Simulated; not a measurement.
Relax this structure to zero stress and force, keeping its symmetry:

```
Al V S
1.0
     0.00000    4.85627    4.85627
     4.85627    0.00000    4.85627
     4.85627    4.85627    0.00000
Al V S
1 4 8
Cartesian
  0.0000 0.0000 0.0000
  3.8304 3.8304 3.8304
  3.8304 5.8821 5.8821
  5.8821 5.8821 3.8304
  5.8821 3.8304 5.8821
  6.1123 6.1123 6.1123
  6.1123 3.6003 3.6003
  3.6003 3.6003 6.1123
  3.6003 6.1123 3.6003
  1.3150 1.3150 1.3150
  1.3150 3.5412 3.5412
  3.5412 3.5412 1.3150
  3.5412 1.3150 3.5412
```

Level of theory: DFT PBE, scalar-relativistic, plane waves, PAW.

Plane waves to 420 eV, a k mesh through Γ of 6×6×6 on the computed 13-atom cell and Gaussian smearing (0.10 eV); collinear spin from starting moments 0 1.17 1.17 1.17 1.17 0 0 0 0 0 0 0 0 μB.

What does it relax to?

The volume increases by 0.02 Å³/atom to 17.64 Å³/atom, and the energy falls by 0.3 meV/atom. The cell ends with a moment of 5.00 μB (only this magnetic start was tried). Final structure:
```xyz
13
Lattice="0.0000 4.8585 4.8585 4.8585 0.0000 4.8585 4.8585 4.8585 0.0000" Properties=species:S:1:pos:R:3 pbc="T T T"
Al    0.0000    0.0000    0.0000
V     3.8280    3.8280    3.8280
V     3.8280    5.8890    5.8890
V     5.8890    5.8890    3.8280
V     5.8890    3.8280    5.8890
S     6.1087    6.1087    6.1087
S     6.1087    3.6083    3.6083
S     3.6083    3.6083    6.1087
S     3.6083    6.1087    3.6083
S     1.3154    1.3154    1.3154
S     1.3154    3.5431    3.5431
S     3.5431    3.5431    1.3154
S     3.5431    1.3154    3.5431
```

Course of the relaxation (steps run on the plane waves of an earlier cell, and the basis is chosen afresh near the end, so energy and pressure can step there; trial steps that raised the energy were taken back; energies are free energies):

```json
{"step": "1", "E − E_final (meV/atom)": "0.3", "largest force component (eV/Å)": "0.066", "P (GPa)": "-0.12", "V (Å³/atom)": "17.62"}
{"step": "2", "E − E_final (meV/atom)": "0.1", "largest force component (eV/Å)": "0.014", "P (GPa)": "-0.18", "V (Å³/atom)": "17.70"}
{"step": "3", "E − E_final (meV/atom)": "0.0", "largest force component (eV/Å)": "0.004", "P (GPa)": "0.04", "V (Å³/atom)": "17.64"}
{"step": "4", "E − E_final (meV/atom)": "0.0", "largest force component (eV/Å)": "0.004", "P (GPa)": "0.04", "V (Å³/atom)": "17.64"}
```

Moments started parallel, and an antiferromagnetic order may lie lower.

Cost: 1 run of about 3.7 core-minutes, on Intel Xeon Platinum 8375C (Ice Lake) (shared hosts).